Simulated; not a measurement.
## Cd2SeS: the effect of functional

Crystal: Cd2SeS.

```
Cd Se S
1.0
     4.23957    0.00000    0.00000
    -2.11978    3.67157    0.00000
     0.00000    0.00000    6.91316
Cd Se S
2 1 1
Direct
  0.33333 0.66667 0.00964
  0.00000 0.00000 0.49023
  0.33333 0.66667 0.62575
  0.00000 0.00000 0.12238
```

The cell comes from a database or a generator and needn't be the stable form of this composition.

The cell isn't the ideal one: volume scaled by 0.96.

Alike in all runs:

| Property | Result |
| --- | --- |
| Program | unnamed code |
| Task | single point |
| Potentials or basis | all-electron LAPW, scalar-relativistic |
| Cutoff | 255 eV (chosen from the basis error) |
| Basis error allowed | 0.002 eV/atom |
| k mesh | 7 × 7 × 4 |
| Occupations | fermi-dirac, width 0.05 eV |
| Spin | no spin polarisation |

| functional | gap on the mesh (eV) | pressure (GPa) | largest force (eV/Å) |
| --- | --- | --- | --- |
| LDA | ? | ? | ? |
| PBEsol | 0.65 | -1.0 | 0.05 |
| r2SCAN | 1.25 | 0.4 | 0.04 |

Q: What does the run with functional LDA give?

A: gap on the mesh 0.50 eV; pressure -3.0 GPa; largest force 0.04 eV/Å.

Runs at the PBE level aren't shown here.

Wall time of the runs with 4 atoms in the input: PBEsol single point, 53 s; r2SCAN single point, 58 s; LDA single point, 62 s. They ran on 2 threads of Intel Xeon at 2.5 GHz (Skylake/Cascade Lake). The times give a sense of scale, and aren't a controlled comparison. The hosts were shared, so the times are rough. The program was a development build.
